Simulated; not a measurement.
Runs of the program on NiS (Millerite). Symmetry: R3m, No. 160, trigonal system. Conventional cell: a = 9.619 Å, b = 9.619 Å, c = 3.150 Å, α = 90.00°, β = 90.00°, γ = 120.00°. Ni (site symmetry m) is surrounded by 5 S at 2.26 to 2.38 Å and 2 Ni at 2.53 Å. Around S (site symmetry m) lie 5 Ni at 2.26 to 2.38 Å.

```tsv
task	level	cell	points for each segment of the path	gap on the mesh (eV)	pressure (GPa)	moment (μB)	relaxed volume (Å³/atom)	largest force (eV/Å)
band structure	PBEsol	as given	14	none	-7.9	0.00	-	0.18
relaxation of cell and atoms	BLYP+D4	relaxed	-	none	0.0	0.00	(b)	-
relaxation of cell and atoms	BLYP+D3(BJ)	relaxed	-	-	0.0	0.00	(a)	0.01
relaxation of cell and atoms	revPBE+D4	relaxed	-	-	0.0	0.00	13.22	-
```

Alike in all rows: potentials or basis built-in PAW; spin collinear, ferromagnetic start; k mesh 9 × 9 × 9; cutoff (eV) 420; smearing fermi-dirac 0.05 eV.

Task: Fill in the values left out.

Result: (a) 13.76; (b) 13.83.

Caveats: the PAW data sets come from PBE, with cores solved anew for the run's functional, which leaves a small shift of forces and pressure; the starting moments weren't kept; the plane-wave basis is chosen anew once the cell has moved, so the energies of steps on either side of that aren't comparable (some runs); pairwise dispersion overbinds metals, which lowers pressure and volume (some runs).

A gap of «none» marks a metal or a gap under the smearing width.

Runs at the PBE level aren't shown here.

Wall times with 6 atoms in the input: PBEsol band structure, 63 s; BLYP+D3(BJ) cell relaxation, 2.7 min; revPBE+D4 cell relaxation, 3.3 min; BLYP+D4 cell relaxation, 3.4 min. They ran on 2 threads of Intel Xeon Platinum 8259CL (Skylake/Cascade Lake) or Intel Xeon Platinum 8488C (Sapphire Rapids). This isn't a like-for-like benchmark. The hosts were shared, so the times are rough. The program was a development build.
